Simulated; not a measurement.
Take a crystal in which Pb has been replaced by Sn on all its sites, with the cell rescaled by a rough guess (in some cases also distorted within its space group) and nothing relaxed:

```cif
data_structure
_symmetry_space_group_name_H-M 'P 1'
_symmetry_Int_Tables_number 1
_cell_length_a 4.0269
_cell_length_b 4.0269
_cell_length_c 3.6741
_cell_angle_alpha 90.000
_cell_angle_beta 90.000
_cell_angle_gamma 120.000
_cell_volume 51.60
loop_
_atom_site_label
_atom_site_type_symbol
_atom_site_fract_x
_atom_site_fract_y
_atom_site_fract_z
_atom_site_occupancy
Sn1 Sn 0.00000 0.00000 0.00000 1
S1 S 0.66667 0.33333 0.50000 1
```

Method: DFT PBEsol, scalar-relativistic, plane waves, PAW.

Plane waves to 420 eV, a k mesh through Γ of 12×12×12 on the computed 2-atom cell and Gaussian smearing (0.10 eV); no spin polarisation.

Q: What pressure does the cell carry?

A: The pressure is -3.6 GPa (positive in compression), so the cell would contract.

Q: Is it a metal on this mesh?

A: Yes, a band crosses the Fermi level.

Q: What is its energy against the elements in their standard states?

A: -0.281 eV/atom at this unrelaxed geometry, with the elements in the same functional.

This form isn't the usual stable structure of the compound. Closed-shell ions balance this formula, so the missing gap can be the error of a semilocal functional.

Run times: 3 timed runs behind this (inputs of 2 to 32 atoms) took 4.3 to 24 s of wall time each, on 1 to 8 threads (processor not recorded). Among them: PBEsol single point, 18 s on one thread. The program was a development build.
